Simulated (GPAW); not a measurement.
Runs of GPAW 26.7.0 on TiTeSe. Symmetry: P3m1, No. 156, trigonal system. The conventional cell has a = 3.685 Å, b = 3.685 Å, c = 6.635 Å, α = 90.00°, β = 90.00°, γ = 120.00°. Te (site symmetry 3m) is surrounded by 3 Ti at 2.79 Å. Se (site symmetry 3m) has 3 Ti at 2.54 Å as nearest neighbours. Around Ti (site symmetry 3m) lie 3 Se at 2.54 Å and 3 Te at 2.79 Å. The cell comes from a database or a generator and needn't be the stable form of this composition.

```tsv
task	level	potentials or basis	cell	cutoff (eV)	maxiter	optimizer	fmax	max steps	convergence	gap on the mesh (eV)	pressure (GPa)	relaxed volume (Å³/atom)	largest force (eV/Å)
relaxation of cell and atoms	PBEsol	PAW data sets generated in the run's folder for this functional, pw	relaxed	600	150	BFGS	0.02 eV/Å	60	density=1e-05 forces=0.0001	none	0.0	23.17	0.01
single point	LDA	the program's PAW data sets (release 1.2.1) made for this functional, pw	as given	450	120	-	-	-	default	none	(a)	-	0.29
band structure	r2SCAN	GPAW PAW data sets (gpaw-data 1.2.1), pw	as given	600	150	-	-	-	-	-	-0.3	-	0.02
relaxation of cell and atoms	PBEsol+D3(BJ)+ATM	PAW data sets generated in the run's folder for this functional, pw	relaxed	600	150	BFGS	0.02 eV/Å	60	density=1e-05 forces=0.0001	none	0.0	21.45	-
relaxation of cell and atoms	PBEsol+D3(BJ)	PAW data sets generated in the run's folder for this functional, pw	relaxed	600	150	BFGS	0.02 eV/Å	60	density=1e-05 forces=0.0001	none	0.0	(b)	0.01
```

Alike in all rows: no spin polarisation; k mesh 7 × 7 × 4; smearing fermi-dirac 0.05 eV.

Task: Fill in the values left out.

Result: (a) -4.8; (b) 21.26.

Caveats: the real-space grid changes only in steps as the cell moves (some runs); the volume moved by over 15 % at a fixed basis, so the end points are rough (some runs); this functional lacks dispersion, which binds the layers, so the pressure and a relaxed spacing across them are unreliable (some runs); the cutoff is short for stress and forces, so pressures can be off by a GPa or more (some runs); the PAW data sets were made with another functional, which shifts forces and pressure a little (some runs).

A k mesh can miss the band edges, and the runs leave out spin-orbit coupling on Se, Te.

A gap of «none» marks a metal or a gap under the smearing width.

Not every run made on this cell is shown here.

Time and hardware: 5 timed runs behind this (inputs of 3 atoms) took 9.2 s to 9 min of wall time each (median 6.7 min), on one thread of various AMD EPYC and Arm Neoverse processors. For example: LDA single point, 9.2 s; r2SCAN band structure, 4.3 min; PBEsol+D3(BJ) cell relaxation, 6.7 min; PBEsol cell relaxation, 9 min. The times give a sense of scale, and aren't a controlled comparison. The hosts were shared with other jobs.
